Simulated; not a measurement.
# SnO: a line through a two-coordinate scan

How does the energy of SnO (P4/nmm, No. 129; 4 atoms in the cell) vary with c/a of the conventional cell, at volume per atom = 17.88 Å³?

Method: DFT PBEsol, scalar-relativistic, plane waves, PAW.

18 further runs of the same task are left out: 1 that didn't finish, 17 set aside as unsound or not needed.

## (1) The system as given

It takes space group P4/nmm (No. 129, tetragonal). Conventional cell: a = 3.805 Å, b = 3.805 Å, c = 4.750 Å, α = 90.00°, β = 90.00°, γ = 90.00°. Around Sn (site symmetry 4mm) lie 4 O at 2.22 Å. O (site symmetry -4m2) is surrounded by 4 Sn at 2.22 Å.

As a file:

```xyz
4
Lattice="3.8046 0.0000 0.0000 0.0000 3.8046 0.0000 0.0000 0.0000 4.7499" Properties=species:S:1:pos:R:3 pbc="T T T"
Sn    0.0000    1.9023    1.1520
Sn    1.9023    0.0000    3.5979
O     0.0000    0.0000    0.0000
O     1.9023    1.9023    0.0000
```

It is the result of an earlier relaxation at this level (volume 17.19 Å³/atom; gap on the mesh: none (metal)).

## (2) Plan of the line

The energy is mapped over volume and the cell's shape.

First coordinate, volume per atom: 7 values from 15.13 to 19.25 Å³. Second coordinate, c/a of the conventional cell: 7 values from 1.041 to 1.498.

Nothing else is relaxed (fractional coordinates fixed). Energies count from the relaxed crystal. Points are written as (first, second).

## (3) Grid point (17.88 Å³, 1.041)

Input file input.yaml:

```yaml
crystal:
  lattice:
    - [4.0957640298, 0.0, 0.0]
    - [0.0, 4.0957640298, 0.0]
    - [0.0, 0.0, 4.2624616259]
  atoms:
    - { symbol: Sn, position: [0.0, 0.5, 0.2425296443] }
    - { symbol: Sn, position: [0.5, 0.0, 0.7574703557] }
    - { symbol: O, position: [0.0, 0.0, 0.0] }
    - { symbol: O, position: [0.5, 0.5, 0.0] }
basis:
  ecutwfc: 520.0
kpoints:
  mp_grid: { grid: [12, 12, 10] }
hamiltonian:
  xc: pbesol
scf:
  occupations: { method: gaussian, width: 0.15 }
output:
  forces: true
  stress: true
  eigenvalues: true
```

Run with:

```bash
dft run input.yaml --threads 1 --pin off --max-ram 2048MiB --backend cpu --events-out ev --progress --plain --runs-dir out
```

The session goes on with these runs: the other points of the line.

What does the calculation give? Wanted: for each run, c/a of the conventional cell; energy; slope; pressure; largest force on an atom.

The runs gave:

```
c/a of the conventional cell  step  energy (meV/atom)  slope (meV/atom per unit)  pressure (GPa)  band gap on the k-mesh (eV)  largest force on an atom (eV/Å)
                       1.041     3                 93                       −752           −5.89                         0.77                             0.06
                       1.106     4                 51                       −551           −5.08                         0.55                             0.11
                       1.175     –                 21                       −311           −4.28                         0.33                             0.26
                       1.248     5                  8                        −46           −3.51                         0.00                             0.50
                       1.327     6                 15                        234           −2.82                         0.00                             0.85
                       1.409     7                 47                        527           −2.20                         0.00                             1.33
                       1.498     8                107                        827           −1.64                         0.00                             1.93
```

Energies count from the relaxed crystal. Rows without a step come from runs not printed here or follow by symmetry. Slopes come from the forces (and the stress, where the cell changes), not from differences of energies.

**Reading.** The lowest point of the line is at 1.248, 8 meV/atom from the zero. Energies and slopes round the minimum, fitted together, put the minimum at 1.2614, with a curvature of about 3600 meV/atom per (unit)². The highest point computed, at 1.498, lies 99 meV/atom above the lowest. The gap on the mesh reads zero on part of the line; semilocal functionals close small gaps early. This is one cut through a surface in two coordinates; the map's lowest point lies off it. The gap on the mesh closes on part of the grid.

Counted by bands, a gap of 0.04 eV stays open on the mesh in one run that reads as metallic: the smearing reaches across it.

Cost: 9 timed runs behind this (inputs of 4 atoms; 1 unconverged or failed) lasted 18 s to 15 min of wall time each (median 20 s), on one thread of Intel Xeon Platinum 8259CL (Skylake/Cascade Lake). Of these: PBEsol single point (6 runs), 18 to 21 s each; PBEsol cell relaxation, 1.8 min. This isn't a like-for-like benchmark. The hosts were shared with other jobs. The program was a development build.
